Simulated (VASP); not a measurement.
## HfOs in VASP: convergence with ENCUT

HfOs:

```xyz
2
Lattice="3.2390 0.0000 0.0000 0.0000 3.2390 0.0000 0.0000 0.0000 3.2390" Properties=species:S:1:pos:R:3 pbc="T T T"
Os    1.6164    1.6275    1.6235
Hf   -0.0184   -0.0033   -0.0126
```

The cell isn't the ideal one: atoms moved at random, drawn with an rms of 0.02 Å.

| Item | Value |
| --- | --- |
| Program | VASP 6.6.1 |
| Task | single point |
| Functional | PBEsol |
| Potentials or basis | VASP PAW PBE potentials, release 64 (Os_sv_GW, Hf_sv_GW) |
| Cutoff | 200 eV |
| k mesh | 6 × 6 × 6 |
| Occupations | methfessel-paxton, width 0.1 eV |
| Spin | no spin polarisation |

These are the settings of the first run; the series varies ENCUT, with any setting tied to it.

Hardware: 1 thread of Intel(R) Xeon(R) 6975P-C (Granite Rapids), with other jobs on the host.

Question: The values tried are 200 eV, 250 eV, 300 eV, 350 eV, 400 eV, 450 eV, 500 eV, 600 eV, 800 eV, loosest first. From which on does the largest force stay within 0.005 eV/Å of the tightest run that finished?

Answer: From 300 eV on.

| ENCUT | energy less the tightest run, at zero smearing (meV/atom) | largest force (eV/Å) | SCF cycles | CPU time (s) | peak memory (GiB) |
| --- | --- | --- | --- | --- | --- |
| 200 eV | 2642.10 | 0.137 | 16 | 10 | 0.13 |
| 250 eV | 343.40 | 0.208 | 15 | 14 | 0.14 |
| 300 eV | 58.97 | 0.190 | 16 | 16 | 0.15 |
| 350 eV | 18.77 | 0.190 | 15 | 18 | 0.16 |
| 400 eV | 11.13 | 0.190 | 16 | 22 | 0.18 |
| 450 eV | 9.28 | 0.188 | 17 | 24 | 0.19 |
| 500 eV | 6.58 | 0.187 | 20 | 28 | 0.2 |
| 600 eV | 1.71 | 0.188 | 17 | 46 | 0.24 |
| 800 eV | 0.00 | 0.188 | 17 | 64 | 0.3 |

Not settled before the last step: the energy (to 1 meV/atom). The tightest run that finished is the yardstick and may itself not be fully converged.

Caveat, for the tightest run too: the PAW data sets were made with another functional, which shifts forces and pressure a little. Spin-orbit coupling is left out, which matters for the levels of Hf, Os.
